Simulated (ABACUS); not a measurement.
# TaS2 under changes of volume

One of the cells (20.351 Å³/atom); the others are scaled copies at fixed shape and fractional positions:

```
Ta S
1.0
     1.66881    0.96349    6.32841
    -1.66881    0.96349    6.32841
     0.00000   -1.92698    6.32841
Ta S
1 2
Direct
  0.16675 0.16675 0.16675
  0.41845 0.41845 0.41845
  0.58181 0.58181 0.58181
```

Measurements of this composition are mostly on another form, of space group No. 194.

```yaml
Program: ABACUS 3.10.1
Functional: PBE
Potentials_or_basis: PseudoDojo NC SR 0.4.1 PBE standard
Cutoff: 1361 eV
Density_cutoff: 5442 eV
Basis: DZP LCAO (the cutoffs set its grid)
k_mesh: 9 × 9 × 9
Occupations: fermi-dirac, width 0.05 eV
Spin: no spin polarisation
```

```csv
volume (Å³/atom),energy over the lowest point (meV/atom),pressure (GPa),largest force (eV/Å)
19.130,54.43,11.6,1.404
19.537,29.32,8.2,1.026
19.944,12.40,5.2,0.675
20.351,2.86,2.4,0.350
20.758,0.00,-0.1,0.048
21.165,3.16,-2.3,0.232
21.572,?,?,?
```

What does the run at 21.572 Å³/atom give?

Energy over the lowest point 11.76 meV/atom; pressure -4.4 GPa; largest force 0.492 eV/Å.

Worked out: A Birch-Murnaghan fit of order 3 (a polynomial in V^(-2/3)) to the other rows has its minimum at 20.74 Å³/atom with B0 = V·E''(V) = 121 GPa and B' = 4.2 at fixed shape and positions, which overstates the stiffness. It gives 11.77 meV/atom at 21.572 Å³/atom, against the run's 11.76, and -dE/dV = -4.4 GPa, against -4.4.

Energies are extrapolated to zero smearing.

Caveats: the atomic orbitals were generated for these runs and aren't a published set; the basis of atomic orbitals isn't converged, which shifts pressures, moduli and gaps; forces of over 1 eV/Å show positions far from the minimum, so gaps and moduli don't describe the material at rest (some runs).

Cost: 7 timed runs behind this (PBE equation of state; inputs of 3 atoms) took 17 to 18 s of wall time each (median 17 s), on 4 MPI ranks of Intel Xeon at 2.8 GHz (Skylake/Cascade Lake). Launch command: `OMP_NUM_THREADS=1 mpirun -np 4 abacus > log`. The hosts were shared with other jobs, which can slow a run.
